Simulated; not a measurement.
InRh: the effect of functional

InRh:

```xyz
2
Lattice="3.2381 0.0000 0.0000 0.0000 3.2381 0.0000 0.0000 0.0000 3.2381" Properties=species:S:1:pos:R:3 pbc="T T T"
In    1.6190    1.6190    1.6190
Rh    0.0000    0.0000    0.0000
```

The cell isn't the ideal one: volume scaled by 1.04.

Alike in all runs:

```yaml
Program: an electronic-structure code
Task: single point
Potentials_or_basis: built-in PAW
k_mesh: 8 × 8 × 8
Occupations: fermi-dirac, width 0.05 eV
Spin: no spin polarisation
```

```tsv
functional	cutoff	pressure (GPa)
LDA	420 eV (not typed: the program's choice for these potentials)	-11.4
PBEsol	420 eV (not typed: the program's choice for these potentials)	?
r2SCAN	500 eV (not typed: the program's choice for these potentials)	-5.0
```

Task: What does the run with functional PBEsol give?

Result: Pressure -7.1 GPa.

Caveats: the PAW data sets come from PBE, with cores solved anew for the run's functional, which leaves a small shift of forces and pressure.

Runs at the PBE level aren't shown here.

Wall time of the runs with 2 atoms in the input: LDA single point, 2.9 s; PBEsol single point, 4.1 s; r2SCAN single point, 6.6 s. They ran on 2 threads of Intel Xeon at 2.5 GHz (Skylake/Cascade Lake). This isn't a like-for-like benchmark. The hosts were shared, and the program was a development build.
